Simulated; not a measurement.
# Field gradients at the nuclei in LiAlB₁₄

The cell is a Materials Project structure (computed, not necessarily an observed phase), atoms as given.

```
Li Al B
1.0
    -2.92029    5.15675    4.05876
     2.92029   -5.15675    4.05876
     2.92029    5.15675   -4.05876
Li Al B
2 2 28
Direct
  0.39980 0.64980 0.75000
  0.60020 0.35020 0.25000
  0.00000 0.50000 0.00000
  0.00000 0.00000 0.50000
  0.60200 0.32319 0.59643
  0.03028 0.38033 0.64995
  0.03630 0.70755 0.83104
  0.96370 0.79474 0.67125
  0.37651 0.20526 0.66896
  0.62349 0.29245 0.82875
  0.96370 0.29245 0.16896
  0.03630 0.20526 0.32875
  0.62349 0.79474 0.33104
  0.37651 0.70755 0.17125
  0.22676 0.00557 0.90357
  0.77324 0.67681 0.77881
  0.77324 0.99443 0.09643
  0.39800 0.99443 0.72119
  0.22676 0.32319 0.22119
  0.23039 0.38033 0.85005
  0.39800 0.67681 0.40357
  0.60200 0.00557 0.27881
  0.91571 0.83017 0.08554
  0.08429 0.16983 0.91446
  0.24462 0.83017 0.41446
  0.75538 0.16983 0.58554
  0.19850 0.03195 0.16655
  0.80150 0.96805 0.83345
  0.36540 0.03195 0.33345
  0.63460 0.96805 0.66655
  0.76961 0.61967 0.14995
  0.96972 0.61967 0.35005
```

Atom numbers follow the list; atoms alike are taken as one site, whose name carries the number of the first.

Level of theory: DFT, PBE, plane waves and PAW, scalar-relativistic, 420 eV cutoff, Γ-centred 7×7×7 k-points, Fermi–Dirac smearing 0.05 eV.

Conventions: |V_zz| ≥ |V_yy| ≥ |V_xx|, η = (V_xx − V_yy)/V_zz, C_Q = eQV_zz/h. Directions are in the Cartesian axes of the cell vectors above, for the atom listed; none is given where the gradient is under 0.02 or η is above 0.95.

```
site  first atom                                                   first shell  V_zz (10²¹ V/m²)     η  direction of V_zz (x, y, z)
  Li           1                       16 B at 2.42–2.78 Å; also 4 B at 3.19 Å             0.096  0.26               1.00 0.00 0.00
  Al           3                                           12 B at 2.08–2.43 Å              4.72  0.85               0.56 0.00 0.83
  B5           5  6 B at 1.75–1.86 Å; also 2 Li at 2.62–2.78 Å, 1 Al at 3.34 Å             -1.07  0.30              0.52 -0.03 0.85
  B6           6       4 B at 1.75–2.06 Å, 2 Al at 2.08 Å; also 1 Li at 2.42 Å              0.84  0.94               0.00 0.91 0.40
  B7           7       6 B at 1.75–1.84 Å; also 1 Al at 2.43 Å, 1 Li at 2.77 Å             -0.79  0.52              0.84 -0.37 0.41
 B23          23                       6 B at 1.78–1.84 Å; also 2 Al at 2.33 Å             -0.42  0.98                            –
 B27          27  6 B at 1.72–1.84 Å; also 3 Li at 2.72–3.19 Å, 2 Al at 2.85 Å             -1.28  0.14              0.00 1.00 -0.02
```

With these PAW files V_zz is typically within 2 to 3 % of all-electron values, but misses above 10 % occur on Li. Where η is near 1 the sign of V_zz means little.

The run took 2.5 min of wall time (2.5 min of CPU time) and 1.1 GiB at its peak, on 1 thread of Arm Neoverse V1 (aarch64; 8 cores open to the job, memory cap 2.5 GiB, no GPU), a shared host with a load of 0.3 a core.
